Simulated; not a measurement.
TlBiS$_{2}$: all-electron results

```yaml
crystal:
  lattice:
    - [2.05205, 1.18475, 7.29067]
    - [-2.05205, 1.18475, 7.29067]
    - [0.00000, -2.36950, 7.29067]
  atoms:
    - { symbol: Tl, position: [0.50000, 0.50000, 0.50000] }
    - { symbol: Bi, position: [0.00000, 0.00000, 0.00000] }
    - { symbol: S, position: [0.26240, 0.26240, 0.26240] }
    - { symbol: S, position: [0.73760, 0.73760, 0.73760] }
```

Atoms are numbered in the order listed.

Structure: COD 2209681, as refined from experiment and not relaxed.

No spin–orbit coupling, which matters for the heavy atoms here.

All numbers are computed: DFT, PBE, all-electron LAPW, scalar-relativistic; DFT, PBE, PAW with the program's default frozen-core files, scalar-relativistic; DFT, PBE, all-electron PAW with datasets made for the crystal, scalar-relativistic.

For LAPW: a Γ-centred 8×8×8 k mesh, Fermi–Dirac smearing of 0.03 eV, basis error target 1 meV/atom, no spin polarisation. PAW takes a cutoff of 420 eV at this cell. The crystal-made all-electron datasets (AE datasets) take a cutoff of 260 eV at this cell. The runs share mesh, smearing and spin set-up. Values come from LAPW unless marked.

Spin–orbit coupling is left out, which moves gradients at and beside heavy atoms by some per cent and at worst by a factor of two.

```
Pressure at this cell                                                                                                  : 23.5 kbar
Band gap                                                                                                               : 0.35 eV, direct at Γ (so small a gap may close at points that the mesh and path miss)
Stress xx, yy, zz (compression positive)                                                                               : 2.30, 2.30, 2.45 GPa
Largest force                                                                                                          : 0.117 eV/Å on S3
Löwdin charges (with 0.11 e of the cell spilling out of the atomic basis, so their sizes and signs hang on that basis) : Tl1 0.11, Bi2 0.82, S3 -0.41 e
Bader charges (from the PAW run)                                                                                       : Tl1 +0.58, Bi2 +1.28, S3 -0.93 e
Field gradients Vzz (crystal-made datasets)                                                                            : Tl1 -7.42 (η = 0.00), Bi2 1.90 (η = 0.00), S3 -0.54 (η = 0.00) in 10²¹ V/m²
Volume per atom                                                                                                        : 179.4 bohr³
```

Timing: 3 timed runs behind this (inputs of 4 atoms) needed 39 s to 1.8 min of wall time each, on one thread (processor not recorded). Launch command: `dft run input.yaml --threads 1 --pin off --max-ram 3072MiB --backend cpu --events-out ev --progress --plain --runs-dir out`. The program was a development build.
